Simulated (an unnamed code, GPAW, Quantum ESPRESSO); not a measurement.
**NbRh: programs and potentials compared**

```
Rh Nb
1.0
     4.51000    0.00000    0.00000
     0.00000    2.81300    0.00000
     0.00000    0.00000    4.80800
Rh Nb
2 2
Direct
  0.75471 0.50250 0.33422
  0.24964 0.49646 0.67831
  0.74980 0.98801 0.82400
  0.25429 0.99978 0.18619
```

Atoms were shifted at random by some hundredths of an Å from the given cell, which wasn't relaxed again for these runs.

Alike in all runs: task single point; functional PBEsol; k mesh 6 × 9 × 6; occupations fermi-dirac, width 0.05 eV; no spin polarisation; no spin-orbit coupling. Pressure is positive in compression and, in plane waves, holds the error of the finite cutoff.

| program and potentials | plane-wave cutoff (eV) | notes | pressure (GPa) | largest force (eV/Å) | energy over the undisturbed cell (meV/atom) |
| --- | --- | --- | --- | --- | --- |
| unnamed code, all-electron LAPW, scalar-relativistic | - | - | 1.64 | 0.692 | - |
| Quantum ESPRESSO, GBRV 1.5 PBEsol | 612 | - | 1.40 | 0.702 | 1.33 |
| GPAW, PAW data sets generated for this functional | 600 | - | 1.83 | 0.717 | 1.27 |

Force on atom 1 (Rh), eV/Å:

| program and potentials | x | y | z |
| --- | --- | --- | --- |
| unnamed code, all-electron LAPW, scalar-relativistic | -0.051 | -0.102 | -0.682 |
| Quantum ESPRESSO, GBRV 1.5 PBEsol | -0.052 | -0.102 | -0.693 |
| GPAW, PAW data sets generated for this functional | -0.051 | -0.103 | -0.708 |

The pressure spans 1.40 (Quantum ESPRESSO, GBRV 1.5 PBEsol) to 1.83 GPa (GPAW, PAW data sets generated for this functional), with all-electron results at 1.64.

Differences between rows come from potentials, basis sets and numerical settings, since the functional is the same but for its coding. Runs on potential files found faulty are left out.

Wall time of the runs with 4 atoms in the input: PBEsol single point in the unnamed code, 4.6 min on 2 threads of Arm Neoverse V1. Each time covers all that its run computed. The hosts were shared with other jobs. The unnamed code was a development build. The version of Quantum ESPRESSO was 7.5.
